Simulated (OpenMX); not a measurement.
## Li2O in OpenMX: convergence with criterion

Input of the first run (criterion 1.0e-3); the others differ in this setting and in those tied to it:

Contents of Li2O.dat:

```
System.CurrrentDirectory             ./
System.Name                          Li2O
DATA.PATH                            ./DFT_DATA13
level.of.stdout                      1
level.of.fileout                     1
Species.Number                       2
<Definition.of.Atomic.Species
  O   O6.0-s2p2              O_CA13
  Li  Li8.0-s3p1             Li_CA13
Definition.of.Atomic.Species>

Atoms.Number                         3
Atoms.SpeciesAndCoordinates.Unit     FRAC
<Atoms.SpeciesAndCoordinates
    1  O    -0.0258640000   -0.0024780000    0.0172150000   3.000  3.000
    2  Li    0.2485050000    0.2693080000    0.2572490000   1.500  1.500
    3  Li    0.7497060000    0.7185440000    0.8025350000   1.500  1.500
Atoms.SpeciesAndCoordinates>

Atoms.UnitVectors.Unit               Ang
<Atoms.UnitVectors
     0.0000000000    2.3268543819    2.3268543819
     2.3268543819    0.0000000000    2.3268543819
     2.3268543819    2.3268543819    0.0000000000
Atoms.UnitVectors>

scf.XcType                           LDA
scf.SpinPolarization                 off
scf.ElectronicTemperature            580.226
scf.energycutoff                     400.0
scf.maxIter                          100
scf.EigenvalueSolver                 band
scf.Kgrid                            7 7 7
scf.Mixing.Type                      rmm-diisk
scf.Init.Mixing.Weight               0.05
scf.Min.Mixing.Weight                0.001
scf.Max.Mixing.Weight                0.3
scf.Mixing.History                   25
scf.Mixing.StartPulay                8
scf.criterion                        1.0e-3
scf.stress.tensor                    on
MD.Type                              nomd
```

Potentials or basis: OpenMX 2013 LDA set, O6.0-s2p2, Li8.0-s3p1, grid cutoff 400 Ry.

Run with:

```sh
$ openmx Li2O.dat -nt 1 > Li2O.std
```

The cell isn't the ideal one: atoms moved at random, drawn with an rms of 0.15 Å.

The cell comes from a database or a generator and needn't be the stable form of this composition.

Hardware: 1 thread of Arm Neoverse V1, with other jobs on the host.

| criterion | energy less the tightest run, at zero smearing (meV/atom) | SCF cycles | CPU time (s) | peak memory (GiB) |
| --- | --- | --- | --- | --- |
| 1.0e-3 | 0.04 | 12 | 82 | 0.75 |
| 1.0e-4 | 0.00 | 13 | 83 | 0.75 |
| 1.0e-5 | 0.00 | 14 | 85 | 0.75 |
| 1.0e-6 | 0.00 | 15 | 87 | 0.75 |
| 1.0e-7 | 0.00 | 16 | 89 | 0.75 |
| 1.0e-8 | 0.00 | 16 | 89 | 0.75 |
| 1.0e-9 | 0.00 | 17 | 91 | 0.75 |
| 1.0e-10 | 0.00 | 18 | 94 | 0.75 |

Against the tightest run, the energy stays within 1 meV/atom from 1.0e-3 on. The tightest run that finished is the yardstick and may itself not be fully converged.

Caveat, for the tightest run too: an odd mesh through Γ misses points on the zone boundary, where band edges often lie; the basis of atomic orbitals isn't converged, which shifts pressures, moduli and gaps.
